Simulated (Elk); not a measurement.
## BaTe under changes of volume

One of the cells (39.652 Å³/atom); the others are scaled copies at fixed shape and fractional positions:

```xyz
2
Lattice="0.0000 3.4100 3.4100 3.4100 0.0000 3.4100 3.4100 3.4100 0.0000" Properties=species:S:1:pos:R:3 pbc="T T T"
Ba    0.0000    0.0000    0.0000
Te    3.4100    3.4100    3.4100
```

* Program: Elk 11.2.3 (patched build)
* Functional: LDA
* Potentials or basis: APW+lo converged
* rgkmax: 10
* k mesh: 7 × 7 × 7
* Occupations: fermi-dirac, width 0.05 eV
* Spin: no spin polarisation

```csv
volume (Å³/atom),energy over the lowest point (meV/atom),gap on the mesh (eV)
37.273,32.41,1.21
38.066,17.69,1.27
38.859,7.68,1.32
39.652,1.92,1.36
40.445,0.00,1.41
41.238,1.54,1.45
42.031,?,?
```

Question: What does the run at 42.031 Å³/atom give?

Answer: Energy over the lowest point 6.10 meV/atom; gap on the mesh 1.49 eV.

Worked out: A Birch-Murnaghan fit of order 3 (a polynomial in V^(-2/3)) to the other rows has its minimum at 40.47 Å³/atom with B0 = V·E''(V) = 36 GPa and B' = 4.2. It gives 6.21 meV/atom at 42.031 Å³/atom, against the run's 6.10. A straight line through the other rows of the gap, of slope 2.35 eV per unit of ln V, extrapolates to 1.50 eV, against the run's 1.49.

Energies are extrapolated to zero smearing.

Caveats: spin-orbit coupling is left out, which moves the levels of the heavy elements; an odd mesh through Γ misses points on the zone boundary, where band edges often lie; some core charge leaks from the spheres.

Time and hardware: 7 timed runs behind this (LDA equation of state; inputs of 2 atoms) took 13 to 15 s of wall time each (median 14 s), on 4 threads of AMD EPYC 9R45 (Zen 5). Launch command: `OMP_NUM_THREADS=4 elk`. The hosts were shared with other jobs.
